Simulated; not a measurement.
# Band structure of GdBPd$_{3}$

```xyz
5
Lattice="4.1460 0.0000 0.0000 0.0000 4.1460 0.0000 0.0000 0.0000 4.1460" Properties=species:S:1:pos:R:3 pbc="T T T"
Gd    0.0000    0.0000    0.0000
B     2.0730    2.0730    2.0730
Pd    0.0000    2.0730    2.0730
Pd    2.0730    0.0000    2.0730
Pd    2.0730    2.0730    0.0000
```

Atoms are numbered in the order listed.

The cell comes from COD entry 1511166, which wasn't checked; take it as a given geometry.

Semilocal functionals without a Hubbard term describe localised f shells poorly; where the shell is localised, the real material differs.

The magnetic state is the one reached from the start moments; no search over orders was made, so it needn't be the ground state.

No spin–orbit coupling, which matters for the heavy atoms here.

The calculation used DFT, PBE, all-electron LAPW, scalar-relativistic.

The runs use a Γ-centred 8×8×8 k mesh, Fermi–Dirac smearing of 0.03 eV, basis error target 1 meV/atom, spin-polarised from start moments Gd1 7 μB, ending with a cell moment of 7.10 μB.

Points in fractions of the reciprocal vectors of this cell: Γ (0, 0, 0), X (0, 0.5, 0), M (0.5, 0.5, 0), R (0.5, 0.5, 0.5). The path joins them by straight lines in the order Γ–X–M–Γ–R–X–R–M; legs that retrace an earlier one aren't tabulated. Energies are in eV from the Fermi level.

(1) Metal or insulator at this level of theory?

(2) Tabulate bands 58 to 63 of the spin-down channel, counted from the lowest band of the run, along the path.

Results:

(1) No gap opens: metallic or semimetallic.

(2) 
| k (1/Å) | point | band 58 | band 59 | band 60 | band 61 | band 62 | band 63 |
| --- | --- | --- | --- | --- | --- | --- | --- |
| 0.00 | Γ | -1.81 | -1.81 | -1.81 | 0.48 | 0.48 | 0.48 |
| 0.19 |  | -1.88 | -0.99 | -0.99 | 0.49 | 0.49 | 0.49 |
| 0.38 |  | -1.87 | -0.26 | -0.26 | 0.50 | 0.53 | 0.53 |
| 0.57 |  | -1.87 | 0.19 | 0.19 | 0.53 | 0.58 | 0.58 |
| 0.76 | X | -1.87 | 0.34 | 0.34 | 0.54 | 0.60 | 0.60 |
| 0.95 |  | -2.10 | 0.07 | 0.58 | 0.61 | 0.62 | 0.65 |
| 1.14 |  | -2.53 | -0.22 | 0.51 | 0.64 | 0.66 | 0.66 |
| 1.33 |  | -2.26 | -0.33 | 0.16 | 0.65 | 0.65 | 0.67 |
| 1.52 | M | -1.79 | -0.35 | -0.35 | 0.64 | 0.64 | 0.68 |
| 1.78 |  | -2.43 | -0.38 | 0.35 | 0.65 | 0.65 | 0.66 |
| 2.05 |  | -2.33 | -0.47 | 0.51 | 0.51 | 0.57 | 0.58 |
| 2.32 |  | -1.96 | -0.82 | -0.58 | 0.49 | 0.51 | 0.51 |
| 2.59 | Γ | -1.81 | -1.81 | -1.81 | 0.48 | 0.48 | 0.48 |
| 2.92 |  | -1.94 | -0.55 | -0.55 | 0.51 | 0.51 | 0.52 |
| 3.24 |  | -1.99 | -0.07 | -0.07 | 0.56 | 0.62 | 0.62 |
| 3.57 |  | -1.02 | 0.12 | 0.12 | 0.56 | 0.56 | 0.57 |
| 3.90 | R | 0.38 | 0.38 | 0.38 | 0.44 | 0.44 | 0.44 |
| 4.17 |  | -0.66 | 0.02 | 0.36 | 0.50 | 0.54 | 0.57 |
| 4.44 |  | -2.21 | 0.13 | 0.26 | 0.57 | 0.60 | 0.62 |
| 4.70 |  | -2.19 | 0.24 | 0.33 | 0.58 | 0.60 | 0.67 |
| 4.97 | X | -1.87 | 0.34 | 0.34 | 0.54 | 0.60 | 0.60 |
| 6.04 | R | 0.38 | 0.38 | 0.38 | 0.44 | 0.44 | 0.44 |
| 6.23 |  | 0.04 | 0.04 | 0.20 | 0.47 | 0.54 | 0.54 |
| 6.42 |  | -0.64 | -0.21 | -0.21 | 0.59 | 0.59 | 0.62 |
| 6.61 |  | -1.46 | -0.32 | -0.32 | 0.63 | 0.63 | 0.67 |
| 6.80 | M | -1.79 | -0.35 | -0.35 | 0.64 | 0.64 | 0.68 |

The run behind this (5 atoms in its input) needed 63 s on 2 threads (processor not recorded). The program was a development build.
